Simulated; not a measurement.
How much do the gradients of CsB3H3 depend on the method?

Cell: a COD entry whose atoms were relaxed with PBE, the cell held.

```cif
data_CsB3H3
_symmetry_space_group_name_H-M 'Fm-3m'
_symmetry_Int_Tables_number 225
_cell_length_a 9.5640
_cell_length_b 9.5640
_cell_length_c 9.5640
_cell_angle_alpha 90.000
_cell_angle_beta 90.000
_cell_angle_gamma 90.000
loop_
_atom_site_label
_atom_site_type_symbol
_atom_site_symmetry_multiplicity
_atom_site_Wyckoff_symbol
_atom_site_fract_x
_atom_site_fract_y
_atom_site_fract_z
Cs Cs 8 c 0.2500 0.2500 0.2500
B B 24 e 0.1278 0.5000 0.5000
H H 24 e 0.2542 0.5000 0.5000
```

One atom of each set is listed; the run and its k-mesh use a cell of 14 atoms with edges of 6.76, 6.76, 6.76 Å.

First run. All values are calculated (DFT, PBE, plane waves and PAW, scalar-relativistic, 420 eV cutoff, Γ-centred 6×6×6 k-points, Fermi–Dirac smearing 0.05 eV), not measured.

```tsv
site	V_zz (10²¹ V/m²)	η
B	-0.47	0.00
H	1.90	0.00
```

Second run. The same atoms and settings, except that the functional is r2SCAN and the cutoff is 500 eV.

(1) Given the first result, estimate the second.

## Answers

(1) 

```tsv
site	V_zz	η	change of V_zz
B	-0.44	0.00	+0.03
H	1.89	0.00	-0.01
```

No V_zz moves by more than 0.03. Sites without a gradient aren't listed.

Time and hardware: of two timed runs behind this (inputs of 14 atoms), the shorter took 36 s of wall time and the longer 53 s, on one thread of Intel Xeon Platinum 8488C (Sapphire Rapids). Launch command: `dft run input.yaml --threads 1 --pin off --max-ram 2560MiB --backend cpu --events-out ev --progress --plain --runs-dir out`. The hosts were shared, and the program was a development build.
